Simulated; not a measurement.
A surface is cut from this relaxed crystal of Hf5Sc:

```
Hf Sc
1.0
     5.49370    0.00000    0.00000
    -2.74685    4.75768    0.00000
     0.00000    0.00000    4.98520
Hf Sc
5 1
Cartesian
  3.6302 0.0000 0.0000
  -1.8151 3.1439 0.0000
  0.9317 1.6138 0.0000
  0.0000 3.1718 2.4926
  2.7468 1.5859 2.4926
  0.0000 0.0000 2.4926
```

Miller indices refer to the conventional cell of P-62m (No. 189), a = 5.494 Å, b = 5.494 Å, c = 4.985 Å, α = 90.00°, β = 90.00°, γ = 120.00°.

The (001) slab of 4 planes, 7.5 Å thick with 15 Å of vacuum as cut; outer planes Hf (top) and Hf2Sc (bottom).

All numbers below come from DFT PBEsol, scalar-relativistic, plane waves, PAW. Cutoff 420 eV; k points 9×9×1 on the computed 12-atom cell (Γ-centred); Gaussian smearing, width 0.10 eV; no spin polarisation. A dipole correction removes the field between periodic images along c.

The slab's inner planes relax by over 3 % too, so it holds no bulk-like region.

Results for the relaxed slab:

For the relaxed slab, the surface energy (mean of both faces) is 1.85 J/m². The work function is 4.48 eV (top), 4.21 eV (bottom) and the dipole of the slab along +c, per cell is -0.0382 e·Å.

Relaxation lowers the energy by 0.127 J/m² a face; the largest move is 0.135 Å.

```csv
plane (bottom to top),atoms,"spacing to next, bulk (Å)",relaxed (Å),change (%),rumpling (Å)
1,Hf2Sc,2.493,2.350,-5.7,0.174
2,Hf3,2.493,2.630,+5.5,0.000
3,Hf2Sc,2.493,2.337,-6.3,0.032
4,Hf3,,,,0.000
```

With no bulk-like middle, the error of these values can't be bounded. Other terminations of this plane can be more stable.

Spin-orbit coupling is left out, which matters for the bands of heavy elements. Hf5Sc comes from a database of computed cells and wasn't matched to a measured crystal.

Worked out: the slab's 12 atoms lie 6.048 eV above the same atoms in the bulk. Shared over two faces of 26.14 Å² this is 115.7 meV/Å², and 1 eV/Å² is 16.02 J/m², which gives 1.85 J/m². The top two spacings change in opposite senses (-6.3 and +5.5 %). The faces differ by 0.26 eV because the slab carries a dipole: a dipole layer of p per area A shifts the vacuum level by e·p/(ε0·A) = 180.95 V·Å × 0.0382 e·Å / 26.14 Å² = 0.26 eV.

Both outer spacings contract while the one between them expands, the alternating pattern familiar from close-packed surfaces of early transition metals. Atoms that have lost neighbours strengthen their remaining back bonds, largely through the partly filled d states, and the outer planes are drawn inwards. The expanded middle spacing is the second one for both faces, so it reflects their combined response.

Rumpling appears only in the planes that mix the two elements, since the three Hf atoms of a pure plane are equivalent by symmetry. It is much larger in the exposed mixed plane (0.174 Å) than in the buried one (0.032 Å), which suggests that the size and bonding mismatch between Sc and Hf is relieved more easily at the vacuum.

The lower work function of the Sc-containing face fits the more electropositive character of Sc, which probably weakens the surface dipole that holds electrons in. The averaged surface energy doesn't show which of the two faces costs less to create.

Wall-clock times, where recorded: PBEsol single point (2 runs, 6 to 12 atoms), 39 s to 1.9 min each; PBEsol cell relaxation (6 atoms), 5.4 min; PBEsol relaxation (12 atoms), 11 min. They ran on 4 threads of AMD EPYC (Zen 3). Launch command: `dft run input.yaml --threads 4 --pin off --max-ram 10240MiB --backend cpu --events-out ev --progress --plain --runs-dir out`. Each time covers all that its run computed. The hosts were shared, so the times are rough. The program was a development build.
